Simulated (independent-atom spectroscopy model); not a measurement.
Simulated microprobe data: single-scattering Monte Carlo (8000 tracks, Dirac elastic cross sections, Joy-Luo stopping), k-ratios against notional pure-element standards, absorption on the way out, no fluorescence or Coster-Kronig feeding. H to Be give no line.

Question: At 20 keV and take-off angle 52.5° a compound of density 6.725 g/cm³ gives the k-ratios Lu Lα 0.424, Cd Lα 0.121, Se Lα 0.353. It holds only these elements. What is its simplest formula?

Answer: The composition follows by iterating the matrix correction: Lu₂CdSe₄, with mass fractions Lu 45.0 %, Cd 14.4 %, Se 40.6 %. The matrix corrections, mass fraction over k-ratio, are Lu 1.06, Cd 1.19, Se 1.15; the escaping fractions of the generated X-rays are Lu 0.96, Cd 0.69, Se 0.57.

Run: 0.79 s of CPU time on 1 thread of Intel(R) Xeon(R) Processor @ 2.60GHz (shared host), peak memory 0.87 GiB. The time includes the standards where they had not yet been cached.
